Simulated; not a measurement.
Ta2O5:

```
Ta O
1.0
     3.67700    0.00000    0.00000
     0.00000    3.89700    0.00000
     0.00000    0.00000    6.21700
Ta O
2 5
Direct
  0.00000 0.00000 0.00000
  0.50000 0.00000 0.50000
  0.00000 0.50000 0.00000
  0.50000 0.00000 0.00000
  0.50000 0.50000 0.50000
  0.00000 0.00000 0.68100
  0.00000 0.00000 0.31900
```

```yaml
Program: an electronic-structure code
Task: relaxation of cell and atoms
Functional: r2SCAN
Potentials_or_basis: built-in PAW
Cutoff: "500 eV (not typed: the program's choice for these potentials)"
k_mesh: 7 × 7 × 5
Occupations: fermi-dirac, width 0.05 eV
Spin: no spin polarisation
Hubbard_terms: Ta d U = 8 eV
```

At the start: volume 12.73 Å³/atom.

Task: Where does the relaxation end?

Result: It ends after 6 steps and the volume is 13.31 Å³/atom (+4.6 %); space group Pmmm (No. 47, to 0.05 Å).

The path:
```tsv
step	energy change (eV)	largest force (eV/Å)	volume (Å³)
1	0.0000	0.8767	89.09
2	-0.2382	0.7271	93.32
3	-0.2540	0.0065	93.18
4	-0.2554	0.0047	93.15
5	-0.2554	0.0004	93.18
6	-0.2575	0.0010	93.18
```

Final structure:
```
CELL_PARAMETERS angstrom
3.68670 0.00000 0.00000
0.00000 3.87181 0.00000
0.00000 0.00000 6.52754
ATOMIC_POSITIONS crystal
Ta 0.00000 0.00000 0.00000
Ta 0.50000 0.00000 0.50000
O 0.00000 0.50000 0.00000
O 0.50000 0.00000 0.00000
O 0.50000 0.50000 0.50000
O 0.00000 0.00000 0.67987
O 0.00000 0.00000 0.32013
```

Caveat: the plane-wave basis is chosen anew once the cell has moved, so the energies of steps on either side of that aren't comparable; the PAW data sets come from PBE, with cores solved anew for the run's functional, which leaves a small shift of forces and pressure.

Timing: the r2SCAN+U cell relaxation behind this (7 atoms in its input) took 42 s (wall time) on 4 threads of Arm Neoverse V1, with a peak memory of 0.79 GiB. Launch command: `dft run input.yaml --threads 4 --pin off --max-ram 11264MiB --backend cpu --events-out ev --progress --plain --runs-dir out`. The host was shared, and the program was a development build.
